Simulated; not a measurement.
Ti₂Pd, DFT, PBEsol, all-electron PAW with datasets made for the crystal, scalar-relativistic, run on 1 thread of Intel(R) Xeon(R) Platinum 8488C (Sapphire Rapids) on a shared host.

The cell comes from COD entry 1522585, which wasn't checked; take it as a given geometry. The listed cell was then made from it by scaling, straining or moving an atom.

Command: `dft run input.yaml --threads 1 --pin off --max-ram 4096MiB --backend cpu --events-out ev --progress --plain --runs-dir out`

```yaml
crystal:
  lattice:
    - [-1.56045, 1.56045, 5.027]
    - [1.56045, -1.56045, 5.027]
    - [1.56045, 1.56045, -5.027]
  atoms:
    - { symbol: Ti, position: [0.34, 0.34, 0.0] }
    - { symbol: Ti, position: [0.66, 0.66, 0.0] }
    - { symbol: Pd, position: [0.0, 0.0, 0.0] }
kpoints:
  mp_grid: { grid: [16, 16, 16] }
scf:
  occupations: { method: fermi_dirac, width: 0.05 }
hamiltonian:
  xc: pbesol
  pseudopotentials: { kind: all_electron, datasets: crystal }
output:
  forces: true
  stress: true
  eigenvalues: true
  efg: { contact_densities: true }
```

How large is the problem that the program sets up?

349 irreducible k-points, 461 plane waves at Γ, 19 bands.

Estimate the wall time and the peak memory.

46 s of wall time for 11 SCF iterations, with a peak of 1.2 GiB. Times on shared machines scatter by tens of per cent.

And the same cell and mesh by PAW with the default files, asked for forces, stress, eigenvalues, efg, write_density, write_potential, elf, on the same hardware?

20 s, peak memory 0.67 GiB.
